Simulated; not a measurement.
## InHg: what changed settings do

All trials start from this input:

```yaml
crystal:
  lattice:
    - [1.7860015713, 1.031148488, 4.38933]
    - [-1.7860015713, 1.031148488, 4.38933]
    - [0.0, -2.062296976, 4.38933]
  atoms:
    - { symbol: In, position: [0.5, 0.5, 0.5] }
    - { symbol: Hg, position: [0.0, 0.0, 0.0] }
basis:
  ecutwfc: 420
kpoints:
  mp_grid: { grid: [6, 6, 6] }
hamiltonian:
  xc: pbe
scf:
  occupations: { method: gaussian, width: 0.1 }
output:
  forces: true
  stress: true
  eigenvalues: true
```

Command:

```bash
dft run input.yaml --threads 1 --pin off --max-ram 1331MiB --backend cpu --events-out ev --progress --plain --runs-dir out
```

The run converges in 6 SCF iterations on 32 irreducible k-points: pressure 4.15 GPa, no gap.

These settings were drawn at random to show what each does; none of the numbers is a converged property of the crystal. Each trial's input is given as a difference from the reference's; energies are extrapolated to zero smearing where there is one, and pressure is positive in compression. Charged cells sit in a uniform background, and their pressures hang on that convention.

Trial 1:

```diff
 basis:
-  ecutwfc: 420
+  ecutwfc: 310
 kpoints:
-  mp_grid: { grid: [6, 6, 6] }
+  mp_grid: { grid: [7, 7, 7] }
 hamiltonian:
-  xc: pbe
+  xc: pbesol
+  dispersion: none
 scf:
-  occupations: { method: gaussian, width: 0.1 }
+  occupations: { method: fermi_dirac, width: "1000 K" }
+  convergence: { dr2_threshold: "1e-13 eV" }
```

The run converges in 12 SCF iterations on 44 irreducible k-points: pressure 0.41 GPa, no gap. It warns that the cutoff lies under the recommended one, 420 eV for these potentials.

Trial 2:

```diff
 hamiltonian:
-  xc: pbe
+  xc: pbesol
 scf:
-  occupations: { method: gaussian, width: 0.1 }
+  occupations: { method: fermi_dirac, width: 0.28 }
+  eigensolver: { kind: davidson, full_accuracy: true }
+  max_iter: 86
```

The run converges in 6 SCF iterations on 32 irreducible k-points: pressure 0.65 GPa, no gap.

Trial 3:

```diff
 basis:
-  ecutwfc: 420
+  ecutrho_ratio: 12
```

The run converges in 6 SCF iterations on 32 irreducible k-points: energy 0.01 meV per atom above the reference, pressure 4.15 GPa, no gap.

Trial 4:

```diff
+total_charge: 0.1
 hamiltonian:
-  xc: pbe
+  xc: pbesol
 scf:
+  convergence: { dr2_threshold: "1e-5 eV" }
```

The run converges in 6 SCF iterations on 32 irreducible k-points: pressure 0.30 GPa (with the neutralising background of the charged cell), no gap. It warns that the SCF threshold is loose for the forces; that the SCF threshold is loose for the stress.

Trial 5:

```diff
 kpoints:
-  mp_grid: { grid: [6, 6, 6] }
+  mp_grid: { grid: [5, 3, 1], shift: [0.5, 0.5, 0] }
```

The run converges in 6 SCF iterations on 8 irreducible k-points: energy 715 meV per atom above the reference, pressure 8.45 GPa, no gap. It warns that the mesh lowers the symmetry.

Trial 6 (volume scaled):

```diff
 crystal:
   lattice:
-    - [1.7860015713, 1.031148488, 4.38933]
-    - [-1.7860015713, 1.031148488, 4.38933]
-    - [0.0, -2.062296976, 4.38933]
+    - [1.620523639, 0.9356097592, 3.9826465657]
+    - [-1.620523639, 0.9356097592, 3.9826465657]
+    - [0.0, -1.8712195184, 3.9826465657]
```

The run converges in 6 SCF iterations on 32 irreducible k-points: energy 677 meV per atom above the reference, pressure 41.09 GPa, no gap.

Trial 7:

```diff
 scf:
-  occupations: { method: gaussian, width: 0.1 }
+  occupations: { method: tetrahedron_uncorrected }
+  max_iter: 80
+  convergence: { dr2_threshold: "1e-7 eV" }
```

The run converges in 6 SCF iterations on 32 irreducible k-points: energy 138 meV per atom above the reference, pressure 5.83 GPa, no gap. It warns that the printed bands weren't solved further after the SCF; that the SCF threshold is loose for the stress.

Trial 8:

```diff
 basis:
-  ecutwfc: 420
+  ecutwfc: 30
 scf:
-  occupations: { method: gaussian, width: 0.1 }
+  occupations: { method: fixed }
+  lower_state_search: "off"
+  mixing: { algorithm: anderson, preconditioner: ldos }
+  max_iter: 68
 output:
+  optics: { e_range: [0, 10], sigma: 0.2 }
```

The program refuses the input:

```text
Error: inconsistent input (scf.mixing.preconditioner, scf.occupations.method): ldos needs the smeared local DOS at the Fermi level to build its model. With no smearing kernel (method: fixed, a smearing width below the step floor, tetrahedron integration, or explicit occupations) the LDOS field is never tabulated …
```

Next try, with these keys changed back:

```diff
 scf:
-  occupations: { method: fixed }
+  occupations: { method: gaussian, width: 0.1 }
```

The program refuses the input:

```text
Error: inconsistent input (basis.ecutwfc, kpoints): the smallest per-k basis holds n_pw = 16 plane waves (k-point 21, counted from 0 among those solved) but the deck needs at least 18 band(s) per channel, and no run solves more bands than the smallest per-k basis has plane waves …
```

Wall time of the runs with 2 atoms in the input, where recorded: PBE single point (5 runs), 2.3 to 5.7 s each; PBEsol single point (3 runs), 4.6 to 9.2 s each. They ran on one thread (processor not recorded). The times give a sense of scale, and aren't a controlled comparison. The program was a development build.
